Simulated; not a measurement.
## MgCl2: what symmetry allows forces and stress to be

```
Mg Cl
1.0
     3.64723    0.00000    0.00000
    -1.82361    3.15859    0.00000
     0.00000    0.00000    5.84823
Mg Cl
1 2
Cartesian
  0.0000 0.0000 0.0000
  0.0000 2.1057 1.2242
  1.8236 1.0529 4.6240
```

All numbers below come from DFT PBEsol, scalar-relativistic, plane waves, PAW.

Cutoff 420 eV; k points 9×9×4 on the computed 3-atom cell (Γ-centred); Gaussian smearing, width 0.02 eV; no spin polarisation.

This distorted cell has space group P-3m1, with 12 operations.

Problem. Without a calculation: in which directions can each atom feel a force?

Solution. A force must be left unchanged by every operation that keeps its atom in place, so it lies in the space that those operations leave fixed. Atoms that the group maps onto each other feel forces of one size.
| atom | site symmetry | operations at the site | equivalent to atom | allowed force (Cartesian) |
| --- | --- | --- | --- | --- |
| Mg1 | -3m. | 12 | 1 | none |
| Cl2 | 3m. | 6 | 2 | along (0.00, 0.00, 1.00) |
| Cl3 | 3m. | 6 | 2 | along (0.00, 0.00, 1.00) |

That leaves 1 independent force component of 9. A relaxation in this cell that keeps the symmetry moves the atoms in these directions alone.

Problem. And the stress tensor?

Solution. It must be invariant under the point group, which leaves 2 independent components: yz, xz, xy vanish; xx = yy.

Problem. Do the computed values obey this?

Solution. Yes. Forces (eV/Å):
```
Mg1  0.000  0.000  0.000
Cl2  0.000  0.000  0.997
Cl3  0.000  0.000 -0.997
```

Stress (GPa, compression positive, xx yy zz yz xz xy): 3.21 3.21 5.97 0.00 0.00 0.00. The program imposes the same operations on density, forces and stress, so this confirms the analysis and is no independent test of the calculation.

 The cell holds layers, and where no dispersion correction was added their binding is poorly described.

This form isn't the usual stable structure of the compound.

Run time: the PBEsol single point behind this (3 atoms in its input) took 3.3 s of wall time on one thread (processor not recorded). The program was a development build.
